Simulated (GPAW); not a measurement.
The system is Mo2C.

```
CELL_PARAMETERS angstrom
3.05605 0.00000 0.00000
-1.52802 2.64662 0.00000
0.00000 0.00000 4.63896
ATOMIC_POSITIONS crystal
Mo 0.66667 0.33333 0.75023
Mo 0.33333 0.66667 0.24977
C 0.00000 0.00000 0.50000
```

The cell comes from a database or a generator and needn't be the stable form of this composition.

| Quantity | Value |
| --- | --- |
| Program | GPAW 26.7.0 |
| Task | single point |
| Functional | PBEsol |
| Potentials or basis | PAW data sets generated in the run's folder for this functional |
| Cutoff | 800 eV |
| Basis | pw |
| k mesh | 10 × 10 × 6 |
| Occupations | fermi-dirac, width 0.05 eV |
| Spin | no spin polarisation |

On this cell: pressure -6.3 GPa; largest force 0.119 eV/Å; band gap on the k mesh none (metal or under the smearing width).

The same run follows on a disturbed copy (atoms moved at random, drawn with an rms of 0.05 Å):

```
Mo C
1.0
     3.05605    0.00000    0.00000
    -1.52802    2.64662    0.00000
     0.00000    0.00000    4.63896
Mo C
2 1
Direct
  0.66399 0.32570 0.75906
  0.33366 0.67430 0.24606
  0.01016 0.01320 0.50049
```

Task: What does the disturbed cell give?

Result: The energy (extrapolated to zero smearing) moves by +14.8 meV/atom; pressure -8.3 GPa; largest force 1.059 eV/Å; band gap on the k mesh none (metal or under the smearing width).

Forces in eV/Å, atoms in the order of the input:
```
Mo   0.030  0.425 -0.970
Mo   0.172  0.022  0.848
C   -0.202 -0.447  0.121
```

Stress tensor (GPa, compression positive):
```
-8.87 -0.16 -0.42
-0.16 -9.56  1.12
-0.42  1.12 -6.45
```

Of two timed runs behind this (PBEsol single point; inputs of 3 atoms), the shorter needed 56 s of wall time and the longer 4 min, on one thread of Arm Neoverse V2. The hosts were shared with other jobs.
